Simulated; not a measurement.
A film clamped to a substrate in BaAlSiH

Computed with DFT PBE, scalar-relativistic, plane waves, PAW. The runs took a 420 eV cutoff, a Γ-centred 9×9×6 mesh and Gaussian smearing (0.05 eV). No spin polarisation. Energies are free energies at this smearing, counted from the undisturbed cell; pressure is positive in compression.

The undisturbed cell (as given, not relaxed at this level; it stands at -0.4 GPa, and it needn't be the usual structure):

```xyz
4
Lattice="4.3342 0.0000 0.0000 -2.1671 3.7536 0.0000 0.0000 0.0000 5.2626" Properties=species:S:1:pos:R:3 pbc="T T T"
Ba   -2.1671    3.7536    0.0023
Al    2.1671    1.2512    2.4484
Si    0.0000    2.5024    2.8539
H     2.1671    1.2512    0.7100
```

The cell (4 atoms, V0 = 85.62 Å³) is strained by p along both x and y and by q along z, fractional coordinates fixed. τp = (1/V0) ∂E/∂p = (σxx + σyy)(1 + p)(1 + q) and τq = (1/V0) ∂E/∂q = σzz(1 + p)², with tension positive.

| p | q | ΔE (meV/atom) | τp (GPa) | τq (GPa) |
| --- | --- | --- | --- | --- |
| 0.000 | 0.000 | 0.00 | 0.72 | 0.48 |
| -0.030 | 0.000 | 16.82 | -9.53 | -0.93 |
| 0.030 | 0.000 | 19.58 | 8.70 | 1.65 |
| 0.000 | -0.030 | 3.40 | -0.67 | -2.26 |
| 0.000 | 0.030 | 6.54 | 1.91 | 2.71 |

**Question.** Get the second derivatives of the energy density.

**Answer.** Central differences give A = ∂τp/∂p = 304 GPa (C11 + C22 + 2 C12), C = ∂τq/∂q = 83 GPa (C33) and the cross term B = ∂τq/∂p = 43 GPa (C13 + C23); ∂τp/∂q = 43 GPa must equal B, and any difference shows higher-order terms. Steps this large leave an error of some per cent of A or C in all of these, which can swamp a small B. The ions are clamped.

**Question.** A film of this crystal grows with z along the normal on a substrate that imposes p. How does its thickness respond, and what does the misfit cost?

**Answer.** Count p and q from the stress-free cell. A free surface needs τq = 0, so q = −(B/C) p = -0.52 p. The energy density left is (A − B²/C) p²/2 = M p², with the biaxial modulus M = 141 GPa; a misfit of 1 % costs 1.88 meV/atom, against 2.03 meV/atom if the thickness were held.

At p = -0.030 the energies along q are 26.3 (q = -0.030), 16.8 (q = 0.000), 18.2 (q = 0.030) meV/atom.

**Question.** Does the linear rule hold at this misfit?

**Answer.** A parabola through the lowest point and its neighbours has its minimum at q = 0.011, 16.1 meV/atom. With the stress left in the starting cell, τp0 and τq0, linear elasticity gives q = −(τq0 + Bp)/C = 0.010 and E = V0(τp0 p + τq0 q + Ap²/2 + Bpq + Cq²/2)/N = 14.8 meV/atom. The two agree within a tenth in energy.

Forces appear on the atoms along this scan, and letting them relax would lower the energy and soften the response.

Timing: 9 of the runs behind this (PBE single point; inputs of 4 atoms) needed 8.3 to 12 s of wall time each (median 11 s), on 1 to 2 threads of Arm Neoverse N1 (where recorded). Some hosts were shared with other jobs. The program was a development build.
